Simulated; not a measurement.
# Notes on Sr2InPd2

```yaml
crystal:
  lattice:
    - [0.00000, 5.97999, 0.00000]
    - [5.19571, -2.98999, 0.00000]
    - [1.94646, 0.00000, -7.99681]
  atoms:
    - { symbol: Sr, position: [0.49104, 0.70288, 0.64786] }
    - { symbol: Sr, position: [0.78816, 0.29712, 0.85214] }
    - { symbol: Sr, position: [0.50896, 0.29712, 0.35214] }
    - { symbol: Sr, position: [0.21184, 0.70288, 0.14786] }
    - { symbol: Pd, position: [0.26880, 0.26626, 0.99699] }
    - { symbol: Pd, position: [0.00254, 0.73374, 0.50301] }
    - { symbol: Pd, position: [0.73120, 0.73374, 0.00301] }
    - { symbol: Pd, position: [0.99746, 0.26626, 0.49699] }
    - { symbol: In, position: [0.13450, 0.00000, 0.75000] }
    - { symbol: In, position: [0.86550, 0.00000, 0.25000] }
```

Method: r2SCAN, no spin polarisation; PAW, plane waves to 500 eV, 6×6×4 Γ-centred mesh, fermi-dirac occupations (width 0.0735 eV), atoms fixed.

Formation energy: -0.71 eV an atom against the elements' usual phases (free molecules for gases, crystals otherwise, with no correction for O₂ or N₂), so it is bound against them; other compounds may still compete. Relaxing would lower it.
Electronic structure: It is a metal, with about 3.1 states/eV a cell as the mean within 0.25 eV of the Fermi level.
Forces: The largest is on Pd5 (and as large on other atoms): 0.10 eV/Å, components (0.09, 0.06, -0.01). It makes 128° with the line to a nearest neighbour, In9 at 2.72 Å.
Stress: The pressure is 2.1 GPa (compression positive), so with the atoms held at these fractions the cell would first expand.
Charges: Bader charges in e: Sr +1.31, In -0.35, Pd -1.13. In the mean Sr gives up most and Pd takes most.
Contacts: Pd–In at 2.72 Å: least valence density 0.32 e/Å³ and ELF 0.25 there. Pd–Pd at 2.80 Å: least valence density 0.30 e/Å³ and ELF 0.28 there. Sr–Pd at 3.19 Å: least valence density 0.12 e/Å³ and ELF 0.08 there. Both are smooth PAW fields, read partly inside the augmentation spheres.

Origin: a database entry at a rescaled volume.

Cost: the run behind this (10 atoms in its input) took 5 min (wall time) on one thread (processor not recorded). The program was a development build.
